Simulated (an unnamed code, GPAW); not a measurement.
# CsCaF₃ with GLLB-SC from a Python script

These are simulated results from GPAW 26.7.0, not measurements. The cell began as a database structure and was relaxed with r2SCAN in plane waves (unnamed code). It may be hypothetical. All runs are without spin polarisation.

It is cubic, Pm-3m (No. 221); conventional cell a = 4.516 Å, 18.42 Å³ an atom. Around Cs lie 12 F at 3.19 Å; around Ca lie 6 F at 2.26 Å; around F lie 2 Ca at 2.26 Å and 4 Cs at 3.19 Å.

GLLB-SC is a model potential. Its fundamental gap is the Kohn-Sham gap plus a derivative discontinuity, which the script evaluates at the band edges among the listed k points. Its total energy isn't variational and serves nothing here.

The script, run.py:

```python
import json
from ase import Atoms
from gpaw import GPAW, PW, FermiDirac

atoms = Atoms(['Cs', 'Ca', 'F', 'F', 'F'],
              cell=[[4.51609116, 0.0, 0.0], [0.0, 4.51609116, 0.0], [0.0, 0.0, 4.51609116]],
              scaled_positions=[[0.0, 0.0, 0.0], [0.5, 0.5, 0.5], [0.0, 0.5, 0.5], [0.5, 0.0, 0.5], [0.5, 0.5, 0.0]],
              pbc=True)
calc = GPAW(mode=PW(400), xc='GLLBSC', kpts={'size': (4, 4, 4), 'gamma': True},
            occupations=FermiDirac(0.02), maxiter=100, legacy_gpaw=True, txt='gpaw.txt')
atoms.calc = calc
res = {'energy': atoms.get_potential_energy(force_consistent=True)}
res['electrons'] = calc.get_number_of_electrons()
res['k'] = calc.get_ibz_k_points().tolist()
res['levels'] = [calc.get_eigenvalues(kpt=i).tolist() for i in range(len(res['k']))]
points = [[0.0, 0.0, 0.0], [0.0, 0.5, 0.0], [0.5, 0.5, 0.0], [0.5, 0.5, 0.5], [0.458333, -0.5, -0.5]]
bands = calc.fixed_density(kpts=points, symmetry='off', nbands=round(res['electrons']) // 2 + 6, convergence={'bands': -2}, txt='bands.txt')
res['points'] = [bands.get_eigenvalues(kpt=i).tolist() for i in range(len(points))]
homo, lumo = bands.get_homo_lumo()
potential = calc.hamiltonian.xc.response.calculate_discontinuity_potential(homo, lumo)
res['discontinuity'] = bands.hamiltonian.xc.response.calculate_discontinuity(potential)
json.dump(res, open('results.json', 'w'))
print('free energy (eV):', round(res['energy'], 5))
```

Command: `python run.py`.

The log gpaw.txt, trimmed of paths, versions and times, then the last line on the terminal. An iter line gives the energy in eV and the logarithms of the changes of orbitals (plane waves alone) and density (c: converged):

```
___ ___ ___ _ _ _
 |   |   |_  | | | |

 | | | | | . | | | |

 |__ |  _|___|_____|  26.7.0
 |___|_|

Input parameters:
  kpts: {gamma: True,
         size: (4, 4, 4)}
  maxiter: 100
  mode: {ecut: 400.0,
         name: pw}
  occupations: {fixmagmom: False,
                name: fermi-dirac,
                width: 0.02}
  xc: GLLBSC

System changes: positions, numbers, cell, pbc, initial_charges, initial_magmoms

Initialize ...

species:
  Cs:
    name:    Caesium
    Z:       55.0
    valence: 9
    core:    46
    charge:  0.0  # [|e|]
    compensation charges:
      type: gauss
      rc: 0.33  # [Å]
      lmax: 2
    cutoffs:
      filter: 2.06  # [Å]
      core: 2.51  # [Å]
    projectors
    | kind |    occ | energy [eV] | rcut [Å] |

    |------|--------|-------------|----------|

    |   5s |  2.000 |     -26.300 |    1.164 |

    |   6s |  1.000 |      -2.756 |    1.164 |

    |   5p |  6.000 |     -13.212 |    1.058 |

    |    p |        |      13.999 |    1.058 |

    |    d |        |       0.000 |    1.058 |

    Using partial waves for Cs as LCAO basis

  Ca:
    name:    Calcium
    Z:       20.0
    valence: 10
    core:    10
    charge:  0.0  # [|e|]
    compensation charges:
      type: gauss
      rc: 0.37  # [Å]
      lmax: 2
    cutoffs:
      filter: 2.10  # [Å]
      core: 1.17  # [Å]
    projectors
    | kind |    occ | energy [eV] | rcut [Å] |

    |------|--------|-------------|----------|

    |   3s |  2.000 |     -47.199 |    1.175 |

    |   4s |  2.000 |      -5.401 |    1.175 |

    |   3p |  6.000 |     -27.958 |    1.154 |

    |    p |        |      -0.747 |    1.154 |

    |    d |        |       0.000 |    0.937 |

    Using partial waves for Ca as LCAO basis

  F:
    name:    Fluorine
    Z:       9.0
    valence: 7
    core:    2
    charge:  0.0  # [|e|]
    compensation charges:
      type: gauss
      rc: 0.20  # [Å]
      lmax: 2
    cutoffs:
      filter: 1.14  # [Å]
      core: 0.74  # [Å]
    projectors
    | kind |    occ | energy [eV] | rcut [Å] |

    |------|--------|-------------|----------|

    |   2s |  2.000 |     -36.122 |    0.635 |

    |   2p |  5.000 |     -16.598 |    0.635 |

    |    s |        |      -8.911 |    0.635 |

    |    p |        |      10.613 |    0.635 |

    |    d |        |       0.000 |    0.635 |

    Using partial waves for F as LCAO basis

Reference energy: -238318.725259  # eV

Spin-paired calculation

Convergence criteria:
 Maximum [total energy] change in last 3 cyles: 0.0005 eV / valence electron
 Maximum integral of absolute [dens]ity change: 0.0001 electrons / valence electron
 Maximum integral of absolute [eigenst]ate change: 4e-08 eV^2 / valence electron
 Maximum number of scf [iter]ations: 100
 (Square brackets indicate name in SCF output, whereas a 'c' in
 the SCF output indicates the quantity has converged.)

Symmetries present (total): 48

  ( 1  0  0)  ( 1  0  0)  ( 1  0  0)  ( 1  0  0)  ( 1  0  0)  ( 1  0  0)
  ( 0  1  0)  ( 0  1  0)  ( 0  0  1)  ( 0  0  1)  ( 0  0 -1)  ( 0  0 -1)
  ( 0  0  1)  ( 0  0 -1)  ( 0  1  0)  ( 0 -1  0)  ( 0  1  0)  ( 0 -1  0)

  ( 1  0  0)  ( 1  0  0)  ( 0  1  0)  ( 0  1  0)  ( 0  1  0)  ( 0  1  0)
[... 23 lines left out ...]
  (-1  0  0)  (-1  0  0)  (-1  0  0)  (-1  0  0)  (-1  0  0)  (-1  0  0)
  ( 0  0  1)  ( 0  0  1)  ( 0  0 -1)  ( 0  0 -1)  ( 0 -1  0)  ( 0 -1  0)
  ( 0  1  0)  ( 0 -1  0)  ( 0  1  0)  ( 0 -1  0)  ( 0  0  1)  ( 0  0 -1)

64 k-points: 4 x 4 x 4 Monkhorst-Pack grid + [1/8,1/8,1/8]
10 k-points in the irreducible part of the Brillouin zone
       k-points in crystal coordinates                weights
   0:     0.00000000    0.00000000    0.00000000          1/64
   1:     0.25000000    0.00000000    0.00000000          6/64
   2:     0.25000000    0.25000000    0.00000000         12/64
   3:     0.25000000    0.25000000    0.25000000          8/64
   4:     0.50000000    0.00000000    0.00000000          3/64
   5:     0.50000000    0.25000000    0.00000000         12/64
   6:     0.50000000    0.25000000    0.25000000         12/64
   7:     0.50000000    0.50000000    0.00000000          3/64
   8:     0.50000000    0.50000000    0.25000000          6/64
   9:     0.50000000    0.50000000    0.50000000          1/64

Wave functions: Plane wave expansion
  Cutoff energy: 400.000 eV
  Number of coefficients (min, max): 1640, 1743
  Pulay-stress correction: 0.000000 eV/Ang^3 (de/decut=0.000000)
  Using FFTW library
  ScaLapack parameters: grid=1x1, blocksize=None
  Wavefunction extrapolation:
    Improved wavefunction reuse through dual PAW basis

Occupation numbers: Fermi-Dirac:
  width: 0.0200  # eV

Eigensolver
   Davidson(niter=2)

Densities:
  Coarse grid: 21*21*21 grid
  Fine grid: 42*42*42 grid
  Total Charge: 0.000000

Density mixing:
  Method: separate
  Backend: msr1
  Linear mixing parameter: 0.05
  old densities: 10
  Width of damping distribution: 1.1
  Damping of long wavelength oscillations: 20

Hamiltonian:
  XC and Coulomb potentials evaluated on a 42*42*42 grid
  Using the GLLBSC Exchange-Correlation functional
  External potential:
    NoExternalPotential

XC parameters: GLLBSC functional being used consists of
  -----------------------------------------------------------------------
  | Weight | Module     | Description                                   |

  -----------------------------------------------------------------------
  |  1.000 | SCREENING  | GGA_X_PBE_SOL with 2 nearest neighbor stencil |

  |  1.000 | RESPONSE   | eps=0.0500 eV                                 |

  |  1.000 | XC         | GGA_C_PBE_SOL with 2 nearest neighbor stencil |

  -----------------------------------------------------------------------

Total number of cores used: 1

Number of atoms: 5
Number of atomic orbitals: 22
Number of bands in calculation: 22
Number of valence electrons: 40
Bands to converge: occupied

... initialized

Initializing position-dependent things.

Density initialized from atomic densities
Creating initial wave functions:
  22 bands from LCAO basis set

    .----------.
   /|          |

  / |          |

 *  |          |

 |  |          |

 | F|   Ca     |

 |  .--F-------.
 | /    F     /
 |/          /
 Cs---------*
Positions:
   0 Cs     0.000000    0.000000    0.000000    ( 0.0000,  0.0000,  0.0000)
   1 Ca     2.258046    2.258046    2.258046    ( 0.0000,  0.0000,  0.0000)
   2 F      0.000000    2.258046    2.258046    ( 0.0000,  0.0000,  0.0000)
   3 F      2.258046    0.000000    2.258046    ( 0.0000,  0.0000,  0.0000)
   4 F      2.258046    2.258046    0.000000    ( 0.0000,  0.0000,  0.0000)

Unit cell:
           periodic     x           y           z      points  spacing
  1. axis:    yes    4.516091    0.000000    0.000000    21     0.2151
  2. axis:    yes    0.000000    4.516091    0.000000    21     0.2151
  3. axis:    yes    0.000000    0.000000    4.516091    21     0.2151

  Lengths:   4.516091   4.516091   4.516091
  Angles:   90.000000  90.000000  90.000000

Effective grid spacing dv^(1/3) = 0.2151

iter:   1   -32.166251
iter:   2   -25.867421   -0.59  -1.15
iter:   3   -25.129973   -1.42  -1.21
iter:   4   -22.010281   -1.09  -1.36
iter:   5   -23.732953   -1.26  -1.53
iter:   6   -22.600399   -1.96  -1.71
iter:   7   -22.061046   -2.19  -1.95
iter:   8   -22.001113   -2.40  -1.96
iter:   9   -22.130752   -2.84  -2.47
iter:  10   -22.147579   -4.22  -2.98
iter:  11   -22.122977   -4.66  -3.18
iter:  12   -22.119068   -4.84  -3.26
iter:  13   -22.124768c  -5.36  -3.72
iter:  14   -22.124007c  -6.11  -4.58c
iter:  15   -22.124272c  -6.59  -4.42c
iter:  16   -22.124255c  -7.23  -5.15c
iter:  17   -22.124282c  -7.74c -5.12c

Converged after 17 iterations.

Energy contributions relative to reference atoms: (reference = -238318.725259)

Kinetic:         -2.499621
Potential:      +10.927787
External:        +0.000000
XC:             -30.130270
Entropy (-ST):   -0.000000
Local:           -0.422179
SIC:             +0.000000
--------------------------
Free energy:    -22.124282
Extrapolated:   -22.124282

GLLBSC response reference energy: -2.67834 eV (from HOMO)

Showing only first 2 kpts
 Kpt  Band  Eigenvalues  Occupancy
  0    18     -2.67862    2.00000
  0    19     -2.67862    2.00000
  0    20      6.39833    0.00000
  0    21      7.29201    0.00000

  1    18     -2.78766    2.00000
  1    19     -2.78755    2.00000
  1    20      7.12145    0.00000
  1    21      8.18022    0.00000

Fermi level: 2.65889

Gap: 9.077 eV
Transition (v -> c):
  (s=0, k=0, n=19, [0.00, 0.00, 0.00]) -> (s=0, k=0, n=20, [0.00, 0.00, 0.00])
No difference between direct/indirect transitions

free energy (eV): -22.12428
```

The gap in the log is over the mesh alone; results.json adds the listed points. GLLB-SC gives a gap of 12.69 eV (9.077 eV Kohn-Sham over the listed points plus 3.610 eV discontinuity). On the same cell, plane-wave PBE (unnamed code, 6×6×6 k points and the special points) gives a gap of 7.20 eV and r2SCAN a gap of 8.05 eV; on shared hosts these took about 2.9 and 8.3 core-seconds on the 5-atom cell. Spin-orbit coupling, left out in all these runs, can cut or reorder the gap by tenths of an eV, up to about 1 eV with Pb or Bi.

Spin-orbit coupling is left out.
